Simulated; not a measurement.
Level of theory: DFT PBEsol, scalar-relativistic, plane waves, PAW. All cells share a 420 eV cutoff and Γ-centred k meshes spaced at most 0.3 Å⁻¹ (0.19 for metals, 2π included).

Temperature and zero-point effects are left out. The comparison covers the computed candidates alone. The k mesh leaves about 4 meV/atom of noise in metals. Spin–orbit coupling is left out. No run is spin-polarised.

16 distinct structures were compared, and only named types are asked about.

(1) Which is lower for Ir, the omega or the hcp structure, and by how much?

(2) Which is lower for Ir, the alpha-boron or the simple hexagonal structure, and by how much?

(3) Which is lower for Ir, the omega or the alpha-boron structure, and by how much?

## Answers

(1) The hcp structure, by 284 meV/atom. It takes 14.1 Å³/atom against 14.5.

(2) The simple hexagonal structure, by 351 meV/atom. It takes 15.4 Å³/atom against 19.5.

(3) The omega structure, by 615 meV/atom. It takes 14.5 Å³/atom against 19.5.

Time and hardware: 26 of the runs behind this (PBEsol cell relaxation) took 3 s to 3.1 min of wall time each (median 27 s), on 1 to 4 threads of various Arm Neoverse and Intel Xeon processors (where recorded). Some hosts were shared, so the times are rough. The program was a development build.
